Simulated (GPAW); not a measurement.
Hf2S: single point with PBE

Crystal: Hf2S.

```
CELL_PARAMETERS angstrom
3.37427 0.00000 0.00000
-1.68714 2.92221 0.00000
0.00000 0.00000 11.71741
ATOMIC_POSITIONS crystal
Hf 0.33333 0.66667 0.10019
Hf 0.66667 0.33333 0.60019
Hf 0.33333 0.66667 0.39981
Hf 0.66667 0.33333 0.89981
S 0.00000 0.00000 0.25000
S 0.00000 0.00000 0.75000
```

The cell comes from a database or a generator and needn't be the stable form of this composition.

```yaml
Program: GPAW 26.7.0
Task: single point
Functional: PBE
Potentials_or_basis: GPAW PAW data sets (gpaw-data 1.2.1)
Cutoff: 600 eV
Basis: pw
k_mesh: 9 × 9 × 3
Occupations: fermi-dirac, width 0.05 eV
Spin: no spin polarisation
```

```yaml
Pressure: 2.4 GPa
Largest_force: 0.047 eV/Å
Band_gap_on_the_k_mesh: none (metal or under the smearing width)
```

Forces on the atoms (eV/Å):
```
Hf   0.000  0.000  0.047
Hf   0.000  0.000  0.047
Hf   0.000  0.000 -0.047
Hf   0.000  0.000 -0.047
S    0.000  0.000  0.000
S    0.000  0.000  0.000
```

Stress tensor (GPa, compression positive):
```
1.87 0.00 0.00
0.00 1.87 0.00
0.00 0.00 3.56
```

Levels at points of the mesh, in eV from the Fermi level:
| k point | band 28 | band 29 | band 30 | band 31 | band 32 | band 33 |
| --- | --- | --- | --- | --- | --- | --- |
| (0.00, 0.00, 0.00) | -0.24 | -0.09 | 0.37 | 0.37 | 0.46 | 0.46 |

It took 75 s on 1 thread of Intel(R) Xeon(R) Platinum 8488C (Sapphire Rapids) (shared host), peak memory 0.31 GiB.

The run has no spin-orbit coupling, so splittings on Hf are missing.
